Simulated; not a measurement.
# InAgS$_{2}$: what changed settings do

All trials start from this input:

```yaml
crystal:
  lattice:
    - [1.8799455725, 1.0853870823, 6.4547556852]
    - [-1.8799455725, 1.0853870823, 6.4547556852]
    - [0.0, -2.1707741647, 6.4547556852]
  atoms:
    - { symbol: In, position: [0.0, 0.0, 0.0] }
    - { symbol: Ag, position: [0.5, 0.5, 0.5] }
    - { symbol: S, position: [0.735, 0.735, 0.735] }
    - { symbol: S, position: [0.265, 0.265, 0.265] }
basis:
  ecutwfc: 420
kpoints:
  mp_grid: { grid: [6, 6, 6] }
hamiltonian:
  xc: pbe
scf:
  occupations: { method: gaussian, width: 0.1 }
output:
  forces: true
  stress: true
  eigenvalues: true
```

Command:

```bash
dft run input.yaml --threads 1 --pin off --max-ram 1331MiB --backend cpu --events-out ev --progress --plain --runs-dir out
```

The run converges in 6 SCF iterations on 32 irreducible k-points: pressure 7.19 GPa, largest force 1.900 eV/Å, gap on the sampled k-points 0.65 eV.

Settings here are deliberately varied, not converged. Each trial's input is given as a difference from the reference's; energies are extrapolated to zero smearing where there is one, and pressure is positive in compression. Charged cells sit in a uniform background, and their pressures hang on that convention.

Question: Trial 1:

```diff
 scf:
-  occupations: { method: gaussian, width: 0.1 }
+  occupations: { method: cold }
```

How does this run end?

Answer: The run converges in 8 SCF iterations on 32 irreducible k-points: the reference's energy to 0.01 meV per atom, pressure 7.19 GPa, largest force 1.900 eV/Å, gap on the sampled k-points 0.65 eV.

Question: Trial 2 (volume scaled):

```diff
 crystal:
   lattice:
-    - [1.8799455725, 1.0853870823, 6.4547556852]
-    - [-1.8799455725, 1.0853870823, 6.4547556852]
-    - [0.0, -2.1707741647, 6.4547556852]
+    - [1.6786955549, 0.9691953305, 5.7637677577]
+    - [-1.6786955549, 0.9691953305, 5.7637677577]
+    - [0.0, -1.9383906611, 5.7637677577]
 basis:
-  ecutwfc: 420
+  ecutwfc: 500
 kpoints:
-  mp_grid: { grid: [6, 6, 6] }
+  mp_grid: { grid: [3, 3, 1] }
 hamiltonian:
-  xc: pbe
+  xc: r2scan
+  dispersion: d3bj
 scf:
+  max_iter: 20
 output:
-  forces: true
-  stress: true
+  forces: false
+  stress: false
```

What does the program give?

Answer: The run converges in 7 SCF iterations on 4 irreducible k-points: gap on the sampled k-points 2.26 eV. It warns that the dispersion damping is borrowed from another functional; that the mesh lowers the symmetry.

Question: Trial 3:

```diff
+total_charge: -1
 hamiltonian:
-  xc: pbe
+  xc: hse03
 scf:
-  occupations: { method: gaussian, width: 0.1 }
+  occupations: { method: tetrahedron }
+  max_iter: 86
```

What happens?

Answer: The program refuses the input:

```text
Error: YAML parse error: error: line 17 column 7: hamiltonian.xc: unknown variant `hse03`, expected one of `lda`, `lda-pw`, `pw92`, `pbe`, `pbesol`, `rpbe`, `revpbe`, `blyp`, `pbe0`, `revpbe0`, `b3lyp`, `b3lyp5`, `hse06`, `wpbeh`, `hiss`, `lc_wpbe`, `cam_b3lyp`, `hf`, `r2scan` …
```

Next try, with these keys changed back:

```diff
 hamiltonian:
-  xc: hse03
+  xc: pbe
```

The run converges in 9 SCF iterations on 32 irreducible k-points: pressure 10.31 GPa (with the neutralising background of the charged cell), largest force 2.286 eV/Å, no gap. It warns that the printed bands weren't solved further after the SCF; that forces and stress under tetrahedra may miss the energy's slope.

Question: Trial 4:

```diff
 hamiltonian:
-  xc: pbe
+  xc: pbesol
 scf:
-  occupations: { method: gaussian, width: 0.1 }
+  occupations: { method: cold, width: 0.19 }
+  max_iter: 100
```

What does the program give?

Answer: The run converges in 11 SCF iterations on 32 irreducible k-points: pressure 2.80 GPa, largest force 1.843 eV/Å, gap on the sampled k-points 0.57 eV, smearing narrowed by the program to 0.078 eV.

Question: Trial 5 (volume scaled):

```diff
 crystal:
   lattice:
-    - [1.8799455725, 1.0853870823, 6.4547556852]
-    - [-1.8799455725, 1.0853870823, 6.4547556852]
-    - [0.0, -2.1707741647, 6.4547556852]
+    - [1.8130485072, 1.0467640437, 6.2250659439]
+    - [-1.8130485072, 1.0467640437, 6.2250659439]
+    - [0.0, -2.0935280874, 6.2250659438]
+  symmetry: { detect: false }
 basis:
-  ecutwfc: 420
+  ecutwfc: "12 Ha"
 kpoints:
-  mp_grid: { grid: [6, 6, 6] }
+  mp_grid: { grid: [3, 3, 3] }
 hamiltonian:
+  hubbard: { sites: [{ species: In, l: d, u_eff: 5.3 }], projectors: atomic }
```

What happens?

Answer: The run converges in 8 SCF iterations on 14 irreducible k-points: pressure 21.91 GPa, largest force 2.822 eV/Å, gap on the sampled k-points 1.62 eV. It warns that the cutoff lies under the recommended one, 420 eV for these potentials. Under a U the state reached may not be the lowest.

Question: Trial 6:

```diff
 basis:
-  ecutwfc: 420
+  ecutwfc: "35 Ry"
 hamiltonian:
+  dispersion: d3bj
+accuracy: low
```

How does this run end?

Answer: The run converges in 6 SCF iterations on 32 irreducible k-points: pressure 3.96 GPa, largest force 1.895 eV/Å, gap on the sampled k-points 0.65 eV.

Question: Trial 7:

```diff
 basis:
-  ecutwfc: 420
+  ecutwfc: 650
 scf:
+  max_iter: 77
+relax:
+  adjacent_minimum: "off"
+  constraints: [{ sites: [0, 1, 2, 3] }]
```

What does the program give?

Answer: The program refuses the input:

```text
Error: invalid value for `relax.constraints`: every degree of freedom is frozen — there is nothing to relax (a `cell:` block would make this a fixed-fractional-coordinate cell relaxation)
```

Next try, with these keys changed back:

```diff
-relax:
-  adjacent_minimum: "off"
-  constraints: [{ sites: [0, 1, 2, 3] }]
```

The run converges in 6 SCF iterations on 32 irreducible k-points: energy 1.48 meV per atom below the reference, pressure 7.17 GPa, largest force 1.898 eV/Å, gap on the sampled k-points 0.65 eV.

Question: Trial 8 (origin moved):

```diff
 crystal:
   atoms:
-    - { symbol: In, position: [0.0, 0.0, 0.0] }
-    - { symbol: Ag, position: [0.5, 0.5, 0.5] }
-    - { symbol: S, position: [0.735, 0.735, 0.735] }
-    - { symbol: S, position: [0.265, 0.265, 0.265] }
+    - { symbol: In, position: [0.99, 0.951, 0.381] }
+    - { symbol: Ag, position: [1.49, 1.451, 0.881] }
+    - { symbol: S, position: [1.725, 1.686, 1.116] }
+    - { symbol: S, position: [1.255, 1.216, 0.646] }
 kpoints:
-  mp_grid: { grid: [6, 6, 6] }
+  mp_grid: { grid: [5, 1, 1] }
```

What happens?

Answer: The run converges in 8 SCF iterations on 3 irreducible k-points: energy 732 meV per atom above the reference, pressure 11.38 GPa, largest force 2.001 eV/Å, gap on the sampled k-points 1.07 eV. It warns that the mesh lowers the symmetry.

Question: Trial 9:

```diff
 kpoints:
-  mp_grid: { grid: [6, 6, 6] }
+  mp_grid: { kspacing: 1.0 }
 scf:
-  occupations: { method: gaussian, width: 0.1 }
+  occupations: { method: fermi_dirac, width: "3000 K" }
+  mixing: { algorithm: msr1, ndim: 2 }
+  initial_density: { chi_scale: 0, normalization: atom }
+  max_iter: 81
 output:
-  forces: true
+  forces: false
```

What does the program give?

Answer: The run converges in 13 SCF iterations on 4 irreducible k-points: energy 433 meV per atom above the reference, pressure 10.96 GPa.

Question: Trial 10:

```diff
-basis:
-  ecutwfc: 420
+basis: {}
 kpoints:
-  mp_grid: { grid: [6, 6, 6] }
+  mp_grid: { grid: [6, 1, 7] }
 hamiltonian:
+  pseudopotentials: { kind: nc }
```

How does this run end?

Answer: The run converges in 8 SCF iterations on 22 irreducible k-points: at 960 eV, the cutoff that these potentials take when none is typed, pressure 6.65 GPa, largest force 1.972 eV/Å, gap on the sampled k-points 0.82 eV. It warns that the mesh lowers the symmetry.

Wall times with 4 atoms in the input, where recorded: PBE+U single point, 3.1 s; r2SCAN+D3(BJ) single point, 3.4 s; PBE+D3(BJ) single point, 4.5 s; PBE single point (7 runs), 1.5 to 11 s each; PBEsol single point, 7.4 s. They ran on one thread (processor not recorded). This isn't a like-for-like benchmark. The program was a development build.
